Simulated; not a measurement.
# BiO (R3m): convergence with smearing width

Aim: find how far smearing width must go before the results for BiO settle, at r2SCAN. This setting moves, with any that are tied to it; all else stays.

Program: an electronic-structure code. These are calculated values, not measurements. Logs are shortened: lines on timing, memory, paths and dates and some standing lists are left out, and cuts for length are marked.

### Step 1. The structure

It takes space group R3m (No. 160, trigonal). Conventional cell: a = 4.000 Å, b = 4.000 Å, c = 9.367 Å, α = 90.00°, β = 90.00°, γ = 120.00°. Bi (site symmetry 3m) is surrounded by 4 O at 2.41 to 2.44 Å. O (site symmetry 3m) is surrounded by 4 Bi at 2.41 to 2.44 Å.

The cell comes from a database or a generator and needn't be the stable form of this composition.

### Step 2. With smearing width 0.3 eV

input.yaml

```yaml
crystal:
  lattice:
    - [1.9998985427, 1.154641962, 3.1223286876]
    - [-1.9998985427, 1.154641962, 3.1223286876]
    - [0.0, -2.309283924, 3.1223286876]
  atoms:
    - { symbol: Bi, position: [0.007272, 0.007272, 0.007272] }
    - { symbol: O, position: [0.267728, 0.267728, 0.267728] }
hamiltonian:
  xc: r2scan
  pseudopotentials: { kind: paw_fr }
magnetization:
  noncollinear: true
  spin_orbit: true
kpoints:
  mp_grid: { grid: [7, 7, 7] }
scf:
  occupations: { method: gaussian, width: 0.3 }
output:
  forces: true
  stress: true
  eigenvalues: true
```

Potentials or basis: built-in PAW.

On the command line:

```bash
$ dft run input.yaml --threads 2 --pin off --max-ram 5632MiB --backend cpu --events-out ev --progress --plain --runs-dir out
```

It took 13 s on 2 threads of Arm Neoverse V2, shared host; peak memory 0.61 GiB.

What came out:

```
Free energy            : -12944.0602 eV
Pressure               : 0.5 GPa
Largest force          : 0.068 eV/Å
Band gap on the k mesh : none (metal or under the smearing width)
```

### Step 3. With smearing width 0.2 eV

input.yaml: that of step 2 with these lines changed.

```diff
@@ -17,3 +17,3 @@
 scf:
-  occupations: { method: gaussian, width: 0.3 }
+  occupations: { method: gaussian, width: 0.2 }
 output:
```

Potentials or basis: built-in PAW.

On the command line:

```bash
$ dft run input.yaml --threads 2 --pin off --max-ram 5632MiB --backend cpu --events-out ev --progress --plain --runs-dir out
```

Run time: 13 s. Hardware: 2 threads of Arm Neoverse V2, shared host; peak memory 0.61 GiB.

What came out:

```
Free energy            : -12944.0374 eV
Pressure               : 0.5 GPa
Largest force          : 0.079 eV/Å
Band gap on the k mesh : none (metal or under the smearing width)
```

### Step 4. With smearing width 0.15 eV

input.yaml: that of step 3 with these lines changed.

```diff
@@ -17,3 +17,3 @@
 scf:
-  occupations: { method: gaussian, width: 0.2 }
+  occupations: { method: gaussian, width: 0.15 }
 output:
```

On the command line:

```bash
$ dft run input.yaml --threads 2 --pin off --max-ram 5632MiB --backend cpu --events-out ev --progress --plain --runs-dir out
```

Run time: 13 s. Hardware: 2 threads of Arm Neoverse V2, shared host; peak memory 0.61 GiB.

Results:

- Free energy: -12944.0291 eV
- Pressure: 0.5 GPa
- Largest force: 0.084 eV/Å
- Band gap on the k mesh: none (metal or under the smearing width)

### Step 5. With smearing width 0.1 eV

input.yaml: that of step 4 with these lines changed.

```diff
@@ -17,3 +17,3 @@
 scf:
-  occupations: { method: gaussian, width: 0.15 }
+  occupations: { method: gaussian, width: 0.1 }
 output:
```

On the command line:

```bash
$ dft run input.yaml --threads 2 --pin off --max-ram 5632MiB --backend cpu --events-out ev --progress --plain --runs-dir out
```

Run time: 13 s. Hardware: 2 threads of Arm Neoverse V2, shared host; peak memory 0.61 GiB.

Results:

```yaml
Free_energy: -12944.0234 eV
Pressure: 0.5 GPa
Largest_force: 0.089 eV/Å
Band_gap_on_the_k_mesh: none (metal or under the smearing width)
```

### Step 6. With smearing width 0.05 eV

input.yaml: that of step 5 with these lines changed.

```diff
@@ -17,3 +17,3 @@
 scf:
-  occupations: { method: gaussian, width: 0.1 }
+  occupations: { method: gaussian, width: 0.05 }
 output:
```

Potentials or basis: built-in PAW.

On the command line:

```bash
$ dft run input.yaml --threads 2 --pin off --max-ram 5632MiB --backend cpu --events-out ev --progress --plain --runs-dir out
```

Wall time 13 s (2 threads of Arm Neoverse V2, shared host); peak memory 0.61 GiB.

Results (log left out):

```
Free energy            : -12944.0200 eV
Pressure               : 0.4 GPa
Largest force          : 0.091 eV/Å
Band gap on the k mesh : none (metal or under the smearing width)
```

### Step 7. With smearing width 0.025 eV

input.yaml: that of step 6 with these lines changed.

```diff
@@ -17,3 +17,3 @@
 scf:
-  occupations: { method: gaussian, width: 0.05 }
+  occupations: { method: gaussian, width: 0.025 }
 output:
```

On the command line:

```bash
$ dft run input.yaml --threads 2 --pin off --max-ram 5632MiB --backend cpu --events-out ev --progress --plain --runs-dir out
```

Run time: 13 s. Hardware: 2 threads of Arm Neoverse V2, shared host; peak memory 0.61 GiB.

Results (log left out):

```yaml
Free_energy: -12944.0188 eV
Pressure: 0.4 GPa
Largest_force: 0.095 eV/Å
Band_gap_on_the_k_mesh: none (metal or under the smearing width)
```

### Step 8. With smearing width 0.01 eV

input.yaml: that of step 7 with these lines changed.

```diff
@@ -17,3 +17,3 @@
 scf:
-  occupations: { method: gaussian, width: 0.025 }
+  occupations: { method: gaussian, width: 0.01 }
 output:
```

On the command line:

```bash
$ dft run input.yaml --threads 2 --pin off --max-ram 5632MiB --backend cpu --events-out ev --progress --plain --runs-dir out
```

Run time: 13 s. Hardware: 2 threads of Arm Neoverse V2, shared host; peak memory 0.61 GiB.

The run converged. Its results:

```yaml
Free_energy: -12944.0183 eV
Pressure: 0.4 GPa
Largest_force: 0.095 eV/Å
Band_gap_on_the_k_mesh: none (metal or under the smearing width)
```

### Step 9. With smearing width 0.005 eV

input.yaml: that of step 8 with these lines changed.

```diff
@@ -17,3 +17,3 @@
 scf:
-  occupations: { method: gaussian, width: 0.01 }
+  occupations: { method: gaussian, width: 0.005 }
 output:
```

Potentials or basis: built-in PAW.

On the command line:

```bash
$ dft run input.yaml --threads 2 --pin off --max-ram 5632MiB --backend cpu --events-out ev --progress --plain --runs-dir out
```

The program printed:

```text
Warning: RAYON_NUM_THREADS=2 ignored (pool sized by the plan → 2); use --threads N
Engine: dft, aarch64-unknown-linux-gnu
Pseudopotentials: kind: paw_fr
Pseudopotential: Bi, paw_fr, valence charge 15, recommended cutoff 500 eV (meta_gga), Bi.paw#standard-fr
Pseudopotential: O, paw_fr, valence charge 6, recommended cutoff 500 eV (meta_gga), O.paw#standard-fr
Functional definition: r2SCAN
  parameter k0 = 0.174
  parameter k1 = 0.065
  parameter a1 = 4.9479
  exchange = r2scan_x(k0 = k0, k1 = k1, a1 = a1)
  correlation = r2scan_c
non-collinear run that drives no moment, with spin-orbit: no starting moment large enough to seed its density (crystal.atoms[].spin), no starting occupations that ask for one, no magnetisation constraint and no magnetic field, so the semilocal B_xc is pinned to zero
Crystal: 2 atoms, lattice volume = 43.260 Å³
Basis set: ecut = 500 eV, 1097 PW (Γ), exchange–correlation on 120×120×120 points (64 copies of the dense FFT grid, shifted against one another)
Bands: 30, of which v1, the nominal top of the filled ones, is band 21 counted from 1 (20 counted from 0)
Symmetry: 6 space group operations + 6 with time reversal
Magnetic group: BNS 160.66 (UNI 1296), of the structure as read, at distance tolerance 3.5e-5 Å
k-points: 44 of 343 (time reversal used)
Projection manifold: j_resolved (fully-relativistic pseudo-atomic orbitals)
Non-local potential: Bi, projectors of the file, l = 0: 2, l = 1: 4, l = 2: 4, l = 3: 4
Non-local potential: O, projectors of the file, l = 0: 2, l = 1: 4, l = 2: 2
PAW form: soft (Blöchl's): semilocal exchange-correlation on the pseudo side does not see the compensation charge
PAW frozen core: Bi, regenerated for the run's functional (the file was generated under x = pbe(κ = 0.804, μ = 0.2195149727645171), c = pbe(β = 0.06672455060314922))
PAW frozen core: O, regenerated for the run's functional (the file was generated under x = pbe(κ = 0.804, μ = 0.2195149727645171), c = pbe(β = 0.06672455060314922))
PAW one-centre angular grid: Bi, 590 points (default); XC on 285 of its mesh's 2899 points in the sphere
PAW one-centre angular grid: O, 302 points (default); XC on 160 Gauss nodes
Initial density: superposition of atomic densities (chi_scale 0.1, normalization cell, long waves kept (reshape's long-wave potential 0.00 eV rms))
Initial wavefunctions: pseudopotential atomic-orbital guess
Functional: x = r2scan, c = r2scan; τ floored in thin density (d = 2e-4 eV/Å³)
iter 1 solved again at ethr=1.94e-3 eV; its pass at ethr=3.10e-3 eV (dr2=4.07e-1 eV) is discarded
SCF iter   1: F=—  HF=-12944.060175 eV  |F-HF|=—  |Δ(HF+E_count)|=         —  Δρ=3.40e-2  dr2=4.03e-1  dr2_τ=3.60e-3  dr2_m=0.00e0 (ungated)  ethr=1.94e-3  |M|=0.00e0 ∫|m|=0.00e0 μB  |m|>n=0.0e0 m-floor=0.0e0 τ_xc=0.0e0  β_m=0.30  ⟨swp⟩=1.5  Hψ=8945  notcnv=0
preconditioner: auto → none  [insulator: Δε(μ)=0.010 eV  Ē_g=10.790 eV  σ=0.005 eV  W_gap=0.81  n_scr=14 (ndim 8)  ℏωp=16.9 eV  f_vac=0.004  D(μ)=3.50/eV (n_scr^D=50)  ε∞_Penn≈3.5]
SCF iter   2: F=—  HF=-12944.006923 eV  |F-HF|=—  |Δ(HF+E_count)|=   5.33e-2  Δρ=1.80e-2  dr2=1.35e-1  dr2_τ=1.78e-3  dr2_m=0.00e0 (ungated)  ethr=1.92e-3  |M|=0.00e0 ∫|m|=0.00e0 μB  |m|>n=0.0e0 m-floor=0.0e0 τ_xc=0.0e0  β_m=0.42  ⟨swp⟩=3.1  Hψ=2684  notcnv=0  defer=1
SCF iter   3: F=—  HF=-12944.017988 eV  |F-HF|=—  |Δ(HF+E_count)|=   1.11e-2  Δρ=1.54e-2  dr2=6.14e-2  dr2_τ=3.16e-3  dr2_m=0.00e0 (ungated)  ethr=6.44e-4  |M|=0.00e0 ∫|m|=0.00e0 μB  |m|>n=0.0e0 m-floor=0.0e0 τ_xc=0.0e0  β_m=0.38  ⟨swp⟩=3.5  Hψ=2811  notcnv=0  defer=72
SCF iter   4: F=—  HF=-12944.015426 eV  |F-HF|=—  |Δ(HF+E_count)|=   2.56e-3  Δρ=3.84e-3  dr2=3.18e-3  dr2_τ=7.11e-5  dr2_m=0.00e0 (ungated)  ethr=2.92e-4  |M|=0.00e0 ∫|m|=0.00e0 μB  |m|>n=0.0e0 m-floor=0.0e0 τ_xc=0.0e0  β_m=0.56  ⟨swp⟩=2.4  Hψ=1959  notcnv=0  defer=130
SCF iter   5: F=—  HF=-12944.018090 eV  |F-HF|=—  |Δ(HF+E_count)|=   2.66e-3  Δρ=5.64e-4  dr2=8.82e-5  dr2_τ=1.62e-6  dr2_m=0.00e0 (ungated)  ethr=1.51e-5  |M|=0.00e0 ∫|m|=0.00e0 μB  |m|>n=0.0e0 m-floor=0.0e0 τ_xc=0.0e0  β_m=0.64  ⟨swp⟩=3.2  Hψ=2419  notcnv=0  defer=138
SCF iter   6: F=—  HF=-12944.018209 eV  |F-HF|=—  |Δ(HF+E_count)|=   1.20e-4  Δρ=1.88e-4  dr2=1.70e-5  dr2_τ=1.74e-7  dr2_m=0.00e0 (ungated)  ethr=4.20e-7  |M|=0.00e0 ∫|m|=0.00e0 μB  |m|>n=0.0e0 m-floor=0.0e0 τ_xc=0.0e0  β_m=0.66  ⟨swp⟩=2.2  Hψ=2263  notcnv=0  defer=138
SCF iter   7: F=—  HF=-12944.018218 eV  |F-HF|=—  |Δ(HF+E_count)|=   8.84e-6  Δρ=4.24e-5  dr2=8.99e-7  dr2_τ=1.50e-8  dr2_m=0.00e0 (ungated)  ethr=8.08e-8  |M|=0.00e0 ∫|m|=0.00e0 μB  |m|>n=0.0e0 m-floor=0.0e0 τ_xc=0.0e0  β_m=0.68  ⟨swp⟩=2.0  Hψ=2130  notcnv=0  defer=138
SCF iter   8: F=-12944.018219 eV  HF=-12944.018219 eV  |F-HF|=2.90e-8  |Δ(HF+E_count)|=   7.88e-7  Δρ=1.40e-5  dr2=5.07e-8  dr2_τ=4.04e-10  dr2_m=0.00e0 (ungated)  ethr=4.76e-10  |M|=0.00e0 ∫|m|=0.00e0 μB  |m|>n=0.0e0 m-floor=0.0e0 τ_xc=0.0e0  ⟨swp⟩=9.6  Hψ=7317  notcnv=0
SCF 1 converged in 8 iterations: F = -12944.018219 eV  dr2 = 5.07e-8
SCF converged after 8 iterations
Magnetization: |M| = 0.0000 μB,  M = (+0.0000, +0.0000, +0.0000) μB
Absolute magnetization: 0.0000 μB (∫|m|)
  site 0: m = (+0.0000, +0.0000, +0.0000) μB, |m| = 0.0000 μB  (R = 0.99 Å)
  site 1: m = (+0.0000, +0.0000, +0.0000) μB, |m| = 0.0000 μB  (R = 0.99 Å)
Free energy (F): -12944.018219 eV
Harris-Foulkes:  -12944.018219 eV  (|F-HF|=2.90e-8)
Internal energy: -12944.018138 eV  (E = F + TS)
E sigma→0 (E₀):  -12944.018178 eV
Entropy (-TS):   -0.000081 eV (-0.041 meV/atom)
Fermi energy:    9.624295 eV
--- Per-component energies (eV) ---
  E_band       = -130.315268
  E_kinetic    = 475.765443
  E_local      = -1899.250769  (includes V_loc(G=0)·N_el)
  E_nonlocal   = 611.651414
  E_hartree    = 629.106658
  E_xc         = -214.687906
  E_vxc        = -262.680326  (∫ρ·V_xc dr)
  E_paw        = -10814.037493  (= ΣΔE_a)
  E_vpaw       = -331.809163  (= ΣTr[D̂ρ^β])
  E_aug_tail   = 0.000720  (compensation charges beyond the density's cutoff)
  E_vtau       = 17.791417  (kinetic-family band-sum trace: ∫τ·v_τ [+ j·A + Jᵃ·Aᵃ] dr)
  E_ewald      = -1733.383738
  E_core_change = 0.817534  (= ΣΔE_core)
  E_smearing   = -0.000081  (= −TS)
  E_closure    = 0.000000  (closes the sum)
  Σ components = -12944.018219   (vs F -12944.018219, Δ=0.00e0)
--- Forces (eV/Å), atoms counted from 1 ---
  atom   1  Bi     0.00000000     0.00000000    -0.09275849
  atom   2  O      0.00000000    -0.00000000     0.09271414
  max |Σ_I F_I| component: 4.44e-5 eV/Å
--- Stress (GPa, compression-positive) ---
        0.446309       0.000000      -0.000000
        0.000000       0.446309      -0.000000
       -0.000000       0.000000       0.079817
  P = ⅓ Tr σ = 0.3241 GPa (3.241 kbar)
--- Band table (eV; the first three rows and the last of 44) ---
  k-point 0: bands = ["-16.3112", "-16.3112", "-16.3038", "-16.3038", "-13.3338", "-13.3338", "-13.3091", "-13.3091", "-13.3011", "-13.3011", "-10.9845", "-10.9845", "-0.6965", "-0.6965", "5.1301", "5.1301", "5.2828", "5.2828", "5.4906", "5.4906", "10.1804", "10.1804", "12.9962", "12.9962", "13.2430", "13.2430", "15.7537", "15.7537", "20.3822", "20.3822"]
  k-point 1: bands = ["-16.3121", "-16.3115", "-16.3030", "-16.3025", "-13.3491", "-13.3408", "-13.3159", "-13.3126", "-13.2987", "-13.2944", "-10.8654", "-10.8605", "-0.8980", "-0.8960", "5.0063", "5.0309", "5.2703", "5.3161", "5.3671", "5.4482", "9.9985", "10.1631", "12.1806", "12.3617", "13.2577", "13.2728", "17.0873", "17.1239", "19.6315", "19.6643"]
  k-point 2: bands = ["-16.3132", "-16.3129", "-16.3013", "-16.3003", "-13.3814", "-13.3747", "-13.3183", "-13.3171", "-13.2853", "-13.2806", "-10.5787", "-10.5724", "-1.3685", "-1.3662", "4.7494", "4.7502", "5.1365", "5.1441", "5.3269", "5.3369", "9.7744", "9.9289", "11.8232", "12.0007", "13.4050", "13.4102", "17.3236", "17.3415", "19.3081", "19.3765"]
  k-point 43: bands = ["-16.3244", "-16.3123", "-16.2993", "-16.2915", "-13.4466", "-13.4005", "-13.3199", "-13.3067", "-13.2712", "-13.2702", "-10.2110", "-10.1829", "-1.4677", "-1.4640", "3.4078", "3.8742", "4.5083", "4.6166", "5.6121", "5.8607", "9.9728", "9.9769", "11.2170", "11.6422", "12.7441", "12.8506", "17.3128", "17.4674", "19.2210", "19.2259"]
```

It took 13 s on 2 threads of Arm Neoverse V2, shared host; peak memory 0.61 GiB.

Results:

| Item | Value |
| --- | --- |
| Free energy | -12944.0182 eV |
| Pressure | 0.3 GPa |
| Largest force | 0.093 eV/Å |
| Band gap on the k mesh | none (metal or under the smearing width) |

### Step 10. Summary

```
smearing width  energy less the tightest run, at zero smearing (meV/atom)  pressure (GPa)  largest force (eV/Å)  SCF cycles  CPU time (s)  peak memory (GiB)
        0.3 eV                                                      -1.38            0.54                 0.068           8            25               0.61
        0.2 eV                                                      -0.15            0.50                 0.079           8            25               0.61
       0.15 eV                                                      -0.19            0.48                 0.084           8            26               0.61
        0.1 eV                                                      -0.40            0.46                 0.089           8            26               0.61
       0.05 eV                                                      -0.23            0.43                 0.091           8            26               0.61
      0.025 eV                                                      -0.08            0.40                 0.095           8            26               0.61
       0.01 eV                                                      -0.01            0.36                 0.095           8            26               0.61
      0.005 eV                                                       0.00            0.32                 0.093           8            26               0.61
```

Against the tightest run, the energy stays within 1 meV/atom from 0.2 eV on; the pressure stays within 0.1 GPa from 0.025 eV on; the largest force stays within 0.005 eV/Å from 0.1 eV on. Narrower smearing needs a denser k mesh, so at a fixed mesh the narrowest width isn't the most accurate. The tightest run that finished is the yardstick and may itself not be fully converged.

Caveats: the PAW data sets come from PBE, with cores solved anew for the run's functional, which leaves a small shift of forces and pressure.
